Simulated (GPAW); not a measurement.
# BW (Cmcm) in GPAW: single point with PBEsol

Aim: the single point of BW with PBEsol.

All numbers are computed with GPAW 26.7.0; they aren't measurements. Logs are shortened: lines on timing, memory, paths and dates and some standing lists are left out, and cuts for length are marked. The log counts tension as positive stress, the text compression.

### Step 1. The undisturbed crystal

The structure is orthorhombic, space group Cmcm (No. 63). The conventional cell has a = 3.162 Å, b = 8.482 Å, c = 3.095 Å, α = 90.00°, β = 90.00°, γ = 90.00°. Around W (site symmetry m2m) lie 7 B at 2.32 to 2.50 Å. B (site symmetry m2m) has 2 B at 1.86 Å as nearest neighbours.

The cell comes from a database or a generator and needn't be the stable form of this composition.

### Step 2. Single point, PBEsol (atoms moved at random, drawn with an rms of 0.05 Å)

run.py reads:

```python
from ase import Atoms
from ase.dft.bandgap import bandgap
from ase.io import write
from ase.units import GPa
from ase.parallel import parprint
from gpaw import GPAW, PW, setup_paths

setup_paths.insert(0, '.')

atoms = Atoms(['W', 'W', 'B', 'B'],
              cell=[[1.58090606, -4.24111568, 0.0],
                    [1.58090606, 4.24111568, 0.0],
                    [0.0, 0.0, 3.0951265]],
              scaled_positions=[[0.149777, 0.856505, 0.255179],
                                [0.853064, 0.129613, 0.745774],
                                [0.442511, 0.556316, 0.248279],
                                [0.54114, 0.43034, 0.738473]],
              pbc=True)

calc = GPAW(mode=PW(800),
            xc='PBEsol',
            kpts={'size': (9, 9, 9), 'gamma': True},
            occupations={'name': 'fermi-dirac', 'width': 0.05},
            nbands=33,
            convergence={'density': 1e-05, 'energy': 1e-05},
            maxiter=150,
            txt='gpaw.txt')
atoms.calc = calc
energy = atoms.get_potential_energy()
forces = atoms.get_forces()
stress = atoms.get_stress()
calc.write('gs.gpw')
write('result.traj', atoms)
parprint(f'Energy: {energy:.6f} eV')
parprint('Forces (eV/A):')
parprint(forces.round(4))
parprint('Stress (GPa):', (stress / GPa).round(3))
parprint('Fermi level:', round(calc.get_fermi_level(), 4), 'eV')
parprint(f'Gap: {bandgap(calc)[0]:.4f} eV, direct: {bandgap(calc, direct=True)[0]:.4f} eV')
```

Potentials or basis: PAW data sets generated in the run's folder for this functional, pw.

Run with:

```console
> gpaw-setup -f PBEsol B W
> OMP_NUM_THREADS=1 mpirun -n 4 gpaw python run.py
```

gpaw.txt:

```text
__  _  _
 | _ |_)|_||  |
 |__||  | ||/\| - 26.7.0

Input parameters:
  mode=PW(ecut=800.0),
  convergence={'density': 1e-05, 'energy': 1e-05},
  kpts=MonkhorstPack(size=(9, 9, 9), gamma=True),
  maxiter=150,
  nbands=33,
  occupations=Occupations(name='fermi-dirac', width=0.05),
  xc=XC(name='PBEsol')

Diagonalizing LCAO Hamiltonian
Converting LCAO to pw mode

         B W
       W B

Atoms  # Å, Bohr magnetons
|   | symbol |        x |         y |        z |    initial magnetic moments |
|---|--------|----------|-----------|----------|-----------------------------|
| 0 |      W | 1.590837 |  2.997315 | 0.789811 | ( 0.0000,  0.0000,  0.0000) |
| 1 |      W | 1.553520 | -3.068239 | 2.308265 | ( 0.0000,  0.0000,  0.0000) |
| 2 |      B | 1.579052 |  0.482660 | 0.768455 | ( 0.0000,  0.0000,  0.0000) |
| 3 |      B | 1.535819 | -0.469916 | 2.285667 | ( 0.0000,  0.0000,  0.0000) |

Unit cell  # Å
| periodic |        x |         y |        z |  lengths |     angles |
|----------|----------|-----------|----------|----------|------------|
|      yes | 1.580906 | -4.241116 | 0.000000 | 4.526182 |  90.000000 |
|      yes | 1.580906 |  4.241116 | 0.000000 | 4.526182 |  90.000000 |
|      yes | 0.000000 |  0.000000 | 3.095127 | 3.095127 | 139.113404 |

Number of symmetries: 1
Symmetry operations  # r_c * U_cc + t_c -> r_c
|   | kind |            matrix            |
|---|------|------------------------------|
| 0 |  E   |  1, 0, 0,  0, 1, 0,  0, 0, 1 |

BZ-sampling:
  Number of BZ points: 729
  Number of IBZ points: 365

  Monkhorst-Pack size: [9, 9, 9]
  Monkhorst-Pack shift: [0, 0, 0]

K-points  # in reciprocal-cell coordinates
|     |                                coordinates |     weight |
|-----|--------------------------------------------|------------|
|   0 | (  0.00000000,   0.00000000,   0.00000000) | 0.00137174 |
|   1 | (  0.00000000,   0.00000000,   0.11111111) | 0.00274348 |
|   2 | (  0.00000000,   0.00000000,   0.22222222) | 0.00274348 |
|   3 | (  0.00000000,   0.00000000,   0.33333333) | 0.00274348 |
|   4 | (  0.00000000,   0.00000000,   0.44444444) | 0.00274348 |
|   5 | (  0.00000000,   0.11111111,  -0.44444444) | 0.00274348 |
|   6 | (  0.00000000,   0.11111111,  -0.33333333) | 0.00274348 |
|   7 | (  0.00000000,   0.11111111,  -0.22222222) | 0.00274348 |
|   8 | (  0.00000000,   0.11111111,  -0.11111111) | 0.00274348 |
|   9 | (  0.00000000,   0.11111111,   0.00000000) | 0.00274348 |
| ... |                                            |            |
| 364 | (  0.44444444,   0.44444444,   0.44444444) | 0.00274348 |

Plane wave coefficients: 2158
Cutoff: 800.0 eV

Spin-components: 1 (collinear spins)
Bands:           33
Projectors:      22
Spin-degeneracy: 2
Datatype:        complex128

Parallelization:
  kpt:    4
  domain: 1
  band:   1

Density:
  Valence electrons: 34.0
  Components: 1
  Grid points: [30 30 21]
  Charge: 0.0  # |e|

Potential:
  Grid points: [30 30 21]

species:
  W:
    name:    Tungsten
    Z:       74.0
    valence: 14
    core:    60
    charge:  0.0  # [|e|]
    compensation charges:
      type: gauss
      rc: 0.40  # [Å]
      lmax: 2
    cutoffs:
      filter: 2.36  # [Å]
      core: 3.02  # [Å]
    projectors
    | kind |    occ | energy [eV] | rcut [Å] |
    |------|--------|-------------|----------|
    |   5s |  2.000 |     -78.864 |    1.344 |
    |   6s |  2.000 |      -5.730 |    1.344 |
    |   5p |  6.000 |     -43.252 |    1.355 |
    |   6p |  0.000 |      -1.338 |    1.355 |
    |   5d |  4.000 |      -4.526 |    1.228 |
    |    d |        |      22.686 |    1.228 |

    Using partial waves for W as LCAO basis

  B:
    name:    Boron
    Z:       5.0
    valence: 3
    core:    2
    charge:  0.0  # [|e|]
    compensation charges:
      type: gauss
      rc: 0.20  # [Å]
      lmax: 2
    cutoffs:
      filter: 1.14  # [Å]
      core: 1.42  # [Å]
    projectors
    | kind |    occ | energy [eV] | rcut [Å] |
    |------|--------|-------------|----------|
    |   2s |  2.000 |      -9.361 |    0.635 |
    |   2p |  1.000 |      -3.555 |    0.635 |
    |    s |        |      17.850 |    0.635 |
    |    p |        |      23.657 |    0.635 |
    |    d |        |       0.000 |    0.635 |

    Using partial waves for B as LCAO basis

Reference energy: -878617.257039  # eV

eigensolver:
  PPCG
  Converge bands: occupied
  niter=2

density mixing:
  MSR1-Mixer
  Pratt-step length: 0.05
  Maximum mixing coefficient: 0.75
  Old densities: 10
  SVD Regularization: 0.005
  Good broyden scale: 1.0
  Trust region scale: 1.0
  Backstep threshold: 4.0
  History deletion threshold: 6.0
  Fourier metric: weight=20.0, sigma=0.015

occupation numbers:
  Fermi-Dirac:
    width: 0.0500  # eV

poisson solver:
  ecut: 6400.0  # eV

xc functional:
  name: PBEsol with 2 nearest neighbor stencil

convergence criteria:
[... 6 lines left out ...]
|iter     | |      energy | eigst |  dens |
|---------|-|-------------|-------|-------|
|iter:   1| |  -42.406748 | +0.13 |       |
|iter:   2| |  -41.874182 | -2.49 | -1.06 |
|iter:   3| |  -40.593064 | -1.58 | -1.12 |
|iter:   4| |  -40.612508 | -3.27 | -1.84 |
|iter:   5| |  -40.626845 | -3.62 | -2.10 |
|iter:   6| |  -40.621519 | -3.92 | -2.19 |
|iter:   7| |  -40.621554 | -5.27 | -2.95 |
|iter:   8| |  -40.621558c| -6.64 | -3.65 |
|iter:   9| |  -40.621559c| -8.13c| -4.30 |
|iter:  10| |  -40.621559c| -8.07c| -4.81 |
|iter:  11| |  -40.621559c| -8.84c| -5.43c|

Converged in 11 steps
Energy contributions relative to reference atoms: (reference = -878617.257039)

Energy contributions:
  Kinetic:          27.700768
  Coulomb:         -27.039868
  Zero:             -0.063964
  External:          0.000000
  Xc:              -41.212105
  Entropy:          -0.012781
  Spinorbit:         0.000000
  ----------------------------
  Free energy:     -40.627949
  Extrapolated:    -40.621559

dipole moment: (-0.206026, -0.761263, -0.087071)  # |e|*Ang

Fermi level: 15.219
Eigenvalues  # (at kpt = [0.000, 0.000, 0.000])
| band index |      eig [eV] | occ [0-2] |
|------------|---------------|-----------|
|          0 |       -59.169 |     2.000 |
|        ... |               |           |
|          9 |         6.317 |     2.000 |
|         10 |         9.629 |     2.000 |
|         11 |        10.133 |     2.000 |
|         12 |        10.334 |     2.000 |
|         13 |        10.442 |     2.000 |
|         14 |        12.366 |     2.000 |
|         15 |        13.965 |     2.000 |
|         16 |        14.452 |     2.000 |
|         17 |        15.386 |     0.069 |
|         18 |        16.253 |     0.000 |
|         19 |        16.324 |     0.000 |
|         20 |        17.804 |     0.000 |
|         21 |        19.211 |     0.000 |
|         22 |        19.606 |     0.000 |
|         23 |        22.450 |     0.000 |
|         24 |        22.566 |     0.000 |
|        ... |               |           |
|         32 |        33.430 |     0.000 |

No gap
No difference between direct/indirect transitions

Forces  # eV/Ang
|        x |        y |        z |
|----------|----------|----------|
| -0.54075 | -0.32471 | -0.53096 |  # W    0
|  0.17758 |  1.05988 |  0.18607 |  # W    1
| -0.12752 |  0.29664 | -0.22231 |  # B    2
|  0.49069 | -1.03183 |  0.56723 |  # B    3

Stress tensor  # eV/Ang^3
|         x |         y |         z |
|-----------|-----------|-----------|
|  0.017245 |  0.001124 | -0.002662 |
|  0.001124 |  0.003730 | -0.002095 |
| -0.002662 | -0.002095 |  0.024238 |

# Writing to gs.gpw (mode='')
```

Run time: 2.2 min. Hardware: 4 MPI ranks of Arm Neoverse V2, shared host; peak memory 0.33 GiB.

What came out:

| Item | Value |
| --- | --- |
| Free energy | -40.6279 eV |
| Pressure | -2.4 GPa |
| Largest force | 1.276 eV/Å |
| Band gap on the k mesh | none (metal or under the smearing width) |

Forces on the atoms (eV/Å):
```
W   -0.541 -0.325 -0.531
W    0.178  1.060  0.186
B   -0.128  0.297 -0.222
B    0.491 -1.032  0.567
```

Stress tensor (GPa, compression positive):
```
-2.76 -0.18  0.43
-0.18 -0.60  0.34
 0.43  0.34 -3.88
```

Spin-orbit coupling is left out, which matters for the levels of W.
